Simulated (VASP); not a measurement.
**CuO (Tenorite): relaxation of cell and atoms with LDA**

The system is CuO (Tenorite).

```xyz
4
Lattice="2.3447 -1.7134 0.0000 2.3447 1.7134 0.0000 -0.8606 0.0000 5.0594" Properties=species:S:1:pos:R:3 pbc="T T T"
Cu    0.7420   -0.8457    2.5297
Cu    1.1723    0.8457    0.0000
O     1.6421    0.2841    3.8133
O     2.0724   -0.2841    1.2836
```

- Program: VASP 6.6.1
- Task: relaxation of cell and atoms
- Functional: LDA
- Potentials or basis: VASP PAW LDA potentials, release 64 (Cu, O)
- Cutoff: 600 eV
- k mesh: 8 × 8 × 4
- Occupations: fermi-dirac, width 0.05 eV
- Spin: no spin polarisation
- Ladder: gaps
- Further INCAR settings: ALGO = Fast; EDIFF = 1e-06; IBRION = 2; EDIFFG = -0.02; NSW = 40; ISIF = 3

```json
{
  "Relaxed volume": "10.30 Å³/atom",
  "Relaxed cell": "a = 2.854 Å, b = 2.854 Å, c = 5.058 Å, α = 90.08°, β = 90.08°, γ = 87.94°",
  "Space group after relaxing (to 0.05 Å)": "Cccm (No. 66)",
  "Energy gained by relaxing": "58.3 meV/atom",
  "Ionic steps": "34",
  "Pressure after relaxing": "0.1 GPa",
  "Largest force after relaxing": "0.019 eV/Å",
  "Band gap on the k mesh": "none (metal or under the smearing width)"
}
```

Forces in eV/Å, atoms in the order of the input:
```
Cu   0.002  0.001  0.011
Cu   0.002 -0.001  0.011
O   -0.002 -0.015 -0.011
O   -0.002  0.015 -0.011
```

Stress tensor (GPa, compression positive):
```
 0.07  0.00 -0.12
 0.00  0.07  0.00
-0.12  0.00  0.15
```

Step by step:
| step | energy change (eV) | largest force (eV/Å) | pressure (GPa) | volume (Å³) |
| --- | --- | --- | --- | --- |
| 1 | 0.0000 | 0.7906 | -8.92 | 40.65 |
| 2 | -0.0830 | 0.0400 | 8.71 | 37.41 |
| 3 | -0.1099 | 0.2992 | 2.13 | 38.42 |
| 4 | -0.1215 | 0.1895 | 0.35 | 38.84 |
| 5 | -0.1215 | 0.1848 | -0.02 | 38.83 |
| 6 | -0.1281 | 0.1534 | 0.13 | 38.96 |
| 7 | -0.1440 | 0.0620 | 0.00 | 39.34 |
| 8 | -0.1553 | 0.2495 | 0.36 | 40.06 |
| 9 | -0.1586 | 0.2388 | 0.25 | 40.14 |
| 10 | -0.1675 | 0.2144 | -0.09 | 40.38 |
| 11 | -0.1820 | 0.1918 | -0.92 | 40.84 |
| 12 | -0.1956 | 0.2572 | -2.46 | 41.68 |
| 13 | -0.2127 | 0.1652 | -1.06 | 41.43 |
| 14 | -0.2231 | 0.0803 | 0.77 | 41.08 |
| 15 | -0.2234 | 0.0833 | 1.31 | 40.99 |
| 16 | -0.2278 | 0.0698 | -0.09 | 41.23 |
| 17 | -0.2283 | 0.0899 | -0.40 | 41.30 |
| 18 | -0.2283 | 0.0966 | -0.66 | 41.33 |
| 19 | -0.2298 | 0.0786 | -0.25 | 41.22 |
| 20 | -0.2305 | 0.0751 | 0.11 | 41.11 |
| 21 | -0.2310 | 0.0396 | 0.05 | 41.12 |
| 22 | -0.2311 | 0.0326 | 0.00 | 41.13 |
| 23 | -0.2315 | 0.0132 | 0.03 | 41.13 |
| 24 | -0.2319 | 0.0311 | 0.10 | 41.15 |
| 25 | -0.2322 | 0.0217 | 0.14 | 41.17 |
| 26 | -0.2328 | 0.0143 | -0.31 | 41.24 |
| 27 | -0.2328 | 0.0258 | -0.17 | 41.26 |
| 28 | -0.2328 | 0.0427 | -0.42 | 41.31 |
| 29 | -0.2328 | 0.0320 | -0.27 | 41.28 |
| 30 | -0.2331 | 0.0269 | -0.10 | 41.23 |
| 31 | -0.2332 | 0.0318 | 0.01 | 41.19 |
| 32 | -0.2331 | 0.0349 | 0.45 | 41.12 |
| 33 | -0.2332 | 0.0295 | 0.17 | 41.17 |
| 34 | -0.2334 | 0.0188 | 0.10 | 41.18 |

Final structure:
```
Cu O
1.0
     2.04831   -1.98160    0.15612
     2.04831    1.98160    0.15612
    -0.39413    0.00000    5.04306
Cu O
2 2
Cartesian
  2.8510 0.9907 2.7629
  3.0481 -0.9907 0.2413
  1.7285 0.0039 3.9463
  1.9256 -0.0039 1.4248
```

Levels at points of the mesh, in eV from the Fermi level:
```tsv
k point	band 14	band 15	band 16	band 17	band 18	band 19	band 20	band 21
(0.00, 0.00, 0.00)	-2.63	-2.53	-2.12	0.65	0.74	1.62	6.13	7.52
(0.50, 0.00, 0.00)	-2.10	-1.74	-1.65	0.22	0.45	3.38	6.07	6.76
(0.50, 0.50, 0.00)	-2.56	-1.70	-1.31	-1.28	1.20	1.78	7.10	9.76
(0.00, 0.00, 0.50)	-2.52	-1.70	-1.70	0.05	0.05	3.66	3.66	11.80
(0.50, 0.00, 0.50)	-2.60	-2.22	-2.00	-0.13	0.70	4.14	6.06	8.33
(0.50, 0.50, 0.50)	-2.14	-1.55	-1.55	-0.52	-0.52	3.77	3.77	10.88
```

Wall time 7.3 min on 2 MPI ranks on AMD EPYC 9R45 96-Core Processor (Zen 5), on a shared host, peak memory 0.18 GiB a rank.

Caveat: the run has no spin polarisation; semilocal functionals often make such compounds metallic where correlation or magnetic order opens a gap, which also shifts bond lengths. With open d or f shells a metallic result of LDA can be an artefact of self-interaction; +U or a hybrid may open a gap.
